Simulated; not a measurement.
Set up this calculation, as the native input.

- Task: single point
- Functional: PBE
- Potentials or basis: all-electron LAPW, scalar-relativistic
- Cutoff: 136 eV (chosen from the basis error)
- Basis error allowed: 0.001 eV/atom
- k mesh: 7 × 7 × 7
- Occupations: gaussian, width 0.022 eV
- Spin: no spin polarisation

Crystal: TlBr.

```
CELL_PARAMETERS angstrom
3.98000 0.00000 0.00000
0.00000 3.98000 0.00000
0.00000 0.00000 3.98000
ATOMIC_POSITIONS crystal
Tl 0.00000 0.00000 0.00000
Br 0.50000 0.50000 0.50000
```

The input as run:

input.yaml

```yaml
crystal:
  lattice:
    - [3.98, 0.0, 0.0]
    - [0.0, 3.98, 0.0]
    - [0.0, 0.0, 3.98]
  atoms:
    - { symbol: Tl, position: [0.0, 0.0, 0.0] }
    - { symbol: Br, position: [0.5, 0.5, 0.5] }
kpoints:
  mp_grid: { grid: [7, 7, 7] }
scf:
  occupations: { method: gaussian, width: 0.022 }
hamiltonian:
  xc: pbe
  pseudopotentials: { kind: all_electron, lapw: { basis_error: 0.001 } }
output:
  forces: true
  stress: true
  eigenvalues: true
```

Potentials or basis: all-electron LAPW, scalar-relativistic.

Launch:

```sh
$ dft run input.yaml --threads 1 --pin off --max-ram 3072MiB --backend cpu --events-out ev --progress --plain --runs-dir out
```

Results of the run:

```
Pressure               : 1.2 GPa
Band gap on the k mesh : 2.29 eV, direct
```

Caveat: spin-orbit coupling is left out, which as a rule narrows the gap of such compounds by several tenths of an eV; an odd mesh through Γ misses points on the zone boundary, where band edges often lie.

It took 6.1 s on 1 thread of Arm Neoverse V1, with other jobs on the host, peak memory 0.27 GiB.
